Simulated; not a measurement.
## BiO under changes of volume

One of the cells (21.630 Å³/atom); the others are scaled copies at fixed shape and fractional positions:

```
CELL_PARAMETERS angstrom
1.99990 1.15464 3.12233
-1.99990 1.15464 3.12233
0.00000 -2.30928 3.12233
ATOMIC_POSITIONS crystal
Bi 0.00727 0.00727 0.00727
O 0.26773 0.26773 0.26773
```

The cell comes from a database or a generator and needn't be the stable form of this composition.

* Program: an electronic-structure code
* Functional: PBEsol
* Potentials or basis: built-in PAW
* Cutoff: 420 eV (not typed: the program's choice for these potentials)
* k mesh: 8 × 8 × 8
* Occupations: fermi-dirac, width 0.05 eV
* Spin: no spin polarisation

```csv
volume (Å³/atom),energy over the lowest point (meV/atom),pressure (GPa),largest force (eV/Å)
20.332,?,?,?
20.765,0.00,0.4,0.017
21.197,1.33,-1.3,0.026
21.630,7.09,-2.9,0.035
22.063,16.89,-4.3,0.043
22.495,30.30,-5.6,0.051
22.928,46.91,-6.7,0.057
```

Question: What does the run at 20.332 Å³/atom give?

Answer: Energy over the lowest point 3.78 meV/atom; pressure 2.4 GPa; largest force 0.006 eV/Å.

Worked out: A Birch-Murnaghan fit of order 3 (a polynomial in V^(-2/3)) to the other rows has its minimum at 20.86 Å³/atom with B0 = V·E''(V) = 87 GPa and B' = 4.3 at fixed shape and positions, which overstates the stiffness. It gives 3.68 meV/atom at 20.332 Å³/atom, against the run's 3.78, and -dE/dV = 2.4 GPa, against 2.4.

Energies are extrapolated to zero smearing.

Caveats: an odd number of electrons without spin polarisation forces a metal; a magnetic or distorted state may lie lower; the PAW data sets come from PBE, with cores solved anew for the run's functional, which leaves a small shift of forces and pressure.

Time and hardware: 7 timed runs behind this (PBEsol single point; inputs of 2 atoms) took 3.4 to 5 s of wall time each (median 3.6 s), on one thread of Intel Xeon at 2.3 GHz. Launch command: `dft run input.yaml --threads 1 --pin off --max-ram 3584MiB --backend cpu --events-out ev --progress --plain --runs-dir out`. The hosts were shared, and the program was a development build.
